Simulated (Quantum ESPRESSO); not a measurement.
Runs of Quantum ESPRESSO 7.5 on CuPd (Skaergaardite). The structure is cubic, space group Pm-3m (No. 221). Conventional cell: a = 2.988 Å, b = 2.988 Å, c = 2.988 Å, α = 90.00°, β = 90.00°, γ = 90.00°. Pd (site symmetry m-3m) is surrounded by 8 Cu at 2.59 Å. Cu (site symmetry m-3m) has 8 Pd at 2.59 Å as nearest neighbours. 

```tsv
task	level	potentials or basis	cell	k mesh	cutoff (eV)	SCF threshold	form of the LDA correlation	symmetry	gap on the mesh (eV)	pressure (GPa)	V0 of scaled cells (Å³/atom)	B0 (GPa)
single point	PBEsol	GBRV 1.5 PBEsol	as given	9 × 9 × 9	762	4e-10 Ry	-	-	none	-4.3	-	-
equation of state	LDA	GBRV 1.5 LDA	as given	9 × 9 × 9	762	4e-10 Ry	PZ81	-	-	-	(a)	(b)
band structure	PBEsol	GBRV 1.5 PBEsol	as given	9 × 9 × 9	762	4e-10 Ry	-	-	none	-4.3	-	-
equation of state	r2SCAN	SG15 PBE 1.2	as given	7 × 7 × 7	1197	1e-08 Ry	-	off	-	-	13.23	170
equation of state	PBEsol	GBRV 1.5 PBEsol	as given	9 × 9 × 9	762	4e-10 Ry	-	-	-	-	13.04	185
single point	PBEsol	GBRV 1.5 PBEsol	atoms moved at random, drawn with an rms of 0.05 Å	9 × 9 × 9	762	4e-10 Ry	-	-	none	-4.0	-	-
```

Alike in all rows: no spin polarisation; smearing fermi-dirac 0.05 eV.

Task: Fill in the values left out.

Result: (a) 12.63; (b) 208.

Caveats: the potentials were made for another functional, which shifts forces and pressure (some runs).

A k mesh can miss the band edges, and the runs leave out spin-orbit coupling on Pd.

A gap of «none» marks a metal or a gap under the smearing width.

Wall time of the runs with 2 atoms in the input: PBEsol band structure, 24 s; PBEsol single point (2 runs), 13 to 85 s each; LDA equation of state, 84 s; PBEsol equation of state, 86 s; r2SCAN equation of state, 30 min. They ran on 2 MPI ranks of Arm Neoverse V2. Launch command of the longest: `OMP_NUM_THREADS=1 mpirun -n 2 pw.x -nk 2 -in pw.in > pw.out`. Each time covers all that its run computed. The hosts were shared with other jobs, which can slow a run.
